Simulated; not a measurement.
**MgF2 with Ca replacing Mg: Gradients around a point defect**

Defect: Ca replacing Mg, neutral cell, 36 atoms; a supercell of MgF2 (rutile type, P4_2/mnm) built from a structure deposited in the COD, with the ions relaxed around the defect (PBE).

Space group Pmmm (No. 47); a = 6.5407, b = 6.5407, c = 9.1560 Å.

```
site  Wyckoff  site symmetry       x       y       z
  Ca       1a            mmm  0.0000  0.0000  0.0000
 Mg2       2q            mm2  0.0000  0.0000  0.3403
 Mg4       1f            mmm  0.5000  0.5000  0.0000
 Mg5       2t            mm2  0.5000  0.5000  0.3345
 Mg7       2s            mm2  0.5000  0.0000  0.1709
 Mg8       1d            mmm  0.5000  0.0000  0.5000
Mg10       2r            mm2  0.0000  0.5000  0.1716
Mg11       1g            mmm  0.0000  0.5000  0.5000
 F13       2i            2mm  0.3203  0.0000  0.0000
 F14       4w            .m.  0.3028  0.0000  0.3349
 F16       2k            2mm  0.8058  0.5000  0.0000
 F17       4x            .m.  0.8002  0.5000  0.3365
 F19       4v            m..  0.5000  0.3036  0.1673
 F20       2p            m2m  0.5000  0.3016  0.5000
 F22       4u            m..  0.0000  0.7931  0.1865
 F23       2n            m2m  0.0000  0.8011  0.5000
```

One atom of each set is listed.

Level of theory: DFT, PBE, plane waves and PAW, scalar-relativistic, 420 eV cutoff, Γ-centred 3×3×2 k-points, Fermi–Dirac smearing 0.01 eV.

V_zz is the principal component of the electric field gradient with the largest magnitude, η = (V_xx − V_yy)/V_zz and C_Q = eQV_zz/h.

Moments used: Q(43Ca) = -40.80 mb; Q(25Mg) = 199.4 mb. A dash for C_Q marks nuclei without such a moment.

The last gradient column comes from a run on the pure host: its own cell of 6 atoms at the same lattice, PBE, 7×7×11 k-points, ions relaxed with PBE. Small differences can come from the two k-meshes. Its pressure is 5 GPa.

Task: What gradients do the nuclei at and around the defect feel?

Result: The run is not spin-polarised.

```json
{"site": "Ca", "atoms alike": "1", "distance (Å)": "0.00", "V_zz (10²¹ V/m²)": "3.79", "η": "0.58", "C_Q (MHz)": "-3.74", "V_zz (η) in the pure host": "Mg 0.73 (0.24)"}
{"site": "F13", "atoms alike": "2", "distance (Å)": "2.09", "V_zz (10²¹ V/m²)": "3.91", "η": "0.47", "C_Q (MHz)": "–", "V_zz (η) in the pure host": "-4.90 (0.34)"}
{"site": "F22", "atoms alike": "4", "distance (Å)": "2.18", "V_zz (10²¹ V/m²)": "4.40", "η": "0.63", "C_Q (MHz)": "–", "V_zz (η) in the pure host": "-4.90 (0.34)"}
{"site": "Mg2", "atoms alike": "2", "distance (Å)": "3.12", "V_zz (10²¹ V/m²)": "-0.25", "η": "1.00", "C_Q (MHz)": "-1.18", "V_zz (η) in the pure host": "0.73 (0.24)"}
{"site": "F16", "atoms alike": "2", "distance (Å)": "3.51", "V_zz (10²¹ V/m²)": "-4.23", "η": "0.31", "C_Q (MHz)": "–", "V_zz (η) in the pure host": "-4.90 (0.34)"}
{"site": "Mg7", "atoms alike": "2", "distance (Å)": "3.63", "V_zz (10²¹ V/m²)": "-0.96", "η": "0.87", "C_Q (MHz)": "-4.61", "V_zz (η) in the pure host": "0.73 (0.24)"}
{"site": "Mg10", "atoms alike": "2", "distance (Å)": "3.63", "V_zz (10²¹ V/m²)": "1.18", "η": "0.90", "C_Q (MHz)": "5.67", "V_zz (η) in the pure host": "0.73 (0.24)"}
{"site": "F14", "atoms alike": "4", "distance (Å)": "3.65", "V_zz (10²¹ V/m²)": "-5.02", "η": "0.29", "C_Q (MHz)": "–", "V_zz (η) in the pure host": "-4.90 (0.34)"}
{"site": "F19", "atoms alike": "4", "distance (Å)": "4.12", "V_zz (10²¹ V/m²)": "-4.69", "η": "0.36", "C_Q (MHz)": "–", "V_zz (η) in the pure host": "-4.90 (0.34)"}
{"site": "Mg4", "atoms alike": "1", "distance (Å)": "4.62", "V_zz (10²¹ V/m²)": "0.65", "η": "0.88", "C_Q (MHz)": "3.14", "V_zz (η) in the pure host": "0.73 (0.24)"}
{"site": "F17", "atoms alike": "4", "distance (Å)": "4.68", "V_zz (10²¹ V/m²)": "-5.15", "η": "0.41", "C_Q (MHz)": "–", "V_zz (η) in the pure host": "-4.90 (0.34)"}
{"site": "F23", "atoms alike": "2", "distance (Å)": "4.76", "V_zz (10²¹ V/m²)": "-4.55", "η": "0.70", "C_Q (MHz)": "–", "V_zz (η) in the pure host": "-4.90 (0.34)"}
{"site": "Mg8", "atoms alike": "1", "distance (Å)": "5.63", "V_zz (10²¹ V/m²)": "0.72", "η": "0.09", "C_Q (MHz)": "3.47", "V_zz (η) in the pure host": "0.73 (0.24)"}
{"site": "F20", "atoms alike": "2", "distance (Å)": "5.96", "V_zz (10²¹ V/m²)": "-5.01", "η": "0.37", "C_Q (MHz)": "–", "V_zz (η) in the pure host": "-4.90 (0.34)"}
```

The nearest sites are listed, then the nearest (where missing) and the farthest of each element: 14 of 16 sites, with |V_zz| up to 0.83 on the others.

Against the pure host, among the host's own atoms, the gradient tensor moves most on F13 at 2.09 Å, by 4.33 along its most changed direction (V_zz from -4.90 to 3.91, now along another axis); on F20, the farthest listed (5.96 Å), it moves by 0.15. On F13, F22, Mg2 and Mg7 the largest value lies along another axis than in the host, so the two V_zz can't be compared directly.

The impurity has 6 F at 2.09–2.18 Å.

The defect repeats with the cell of 36 atoms, so it feels its images. F16, Mg7, Mg10, F19, Mg4, F17 and F23 and others lie about as near to a second image as to the first, so V_zz and η there (zeros too) aren't those beside a lone defect. The relaxation keeps the site symmetry mmm of the start, so the impurity can't leave its site; a start off the site could end lower. The cell keeps the host's lattice, and with the defect in it the PBE pressure is 8 GPa. Where η is near 1 the sign of V_zz means little.

Time and hardware: of two timed runs behind this (inputs of 6 to 36 atoms), the shorter took 9.2 s of wall time and the longer 3.3 min, on one thread of Arm Neoverse V1 or Arm Neoverse V2. Launch command: `dft run input.yaml --threads 1 --pin off --max-ram 3072MiB --backend cpu --events-out ev --progress --plain --runs-dir out`. The machines were shared with other jobs. The program was a development build.
